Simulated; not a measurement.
A CoPtO$_{2}$ cell: a crystal with Co and Pt atoms exchanged, relaxed.

```
CELL_PARAMETERS angstrom
3.06796 -5.21278 0.01985
6.03546 -0.05800 0.00909
3.04397 -1.77538 5.92543
ATOMIC_POSITIONS crystal
Co 0.00172 0.49942 0.49897
Pt 0.50325 0.50240 0.49243
Co 0.99892 0.99897 0.50430
Pt 0.50000 0.00113 0.49894
Co 0.45114 0.04815 0.99850
Pt 0.00516 0.00558 0.00039
Pt 0.49596 0.49593 0.99704
Co 0.04501 0.45341 0.99823
O 0.61762 0.10201 0.68553
O 0.09626 0.11937 0.66266
O 0.62810 0.60076 0.66237
O 0.09852 0.60674 0.67982
O 0.36988 0.91046 0.31427
O 0.90556 0.88270 0.33929
O 0.37255 0.39951 0.33141
O 0.91446 0.38075 0.31893
```

Level of theory: DFT PBE, scalar-relativistic, plane waves, PAW.

Plane waves to 420 eV, a k mesh through Γ of 7×7×6 on the computed 16-atom cell and Gaussian smearing (0.10 eV); collinear spin from starting moments -0.19 0 -0.15 0 1.9 0.14 0.13 2 0 0 0 0 0 0 0 0 μB.

Question: Describe its local order.

Answer: Counting as bonded all pairs within 1.2 times the summed covalent radii, but none from a metal cation to another cation:

| atom → neighbour | mean count | mean length (Å) | spread (Å) |
| --- | --- | --- | --- |
| Co → O | 4.00 | 1.95 | 0.05 |
| O → Co | 2.00 | 1.95 | 0.05 |
| O → Pt | 2.00 | 2.05 | 0.04 |
| Pt → O | 4.00 | 2.05 | 0.04 |

Angles between all pairs of such bonds at an atom (mean ± spread): 111 ± 37° at Co, 108 ± 13° at O, 112 ± 39° at Pt.

Question: Does it have a gap?

Answer: It has no gap on the mesh. It lies 0.44 eV/atom below the elements' standard states (static lattices, no corrections for gases). One magnetic start was tried.

The final mesh leaves forces up to 0.13 eV/Å and stresses up to 0.7 GPa: the relaxation ran on a coarser mesh, so the cell's shape, its bonds and its energy belong partly to that mesh.

Spin-orbit coupling is left out, which matters for the bands of heavy elements. Moments started parallel, and an antiferromagnetic order may lie lower.

Cost: 2 runs of about 60 core-minutes in all (earlier runs that led there not counted), on Intel Xeon Platinum 8488C (Sapphire Rapids) (shared hosts).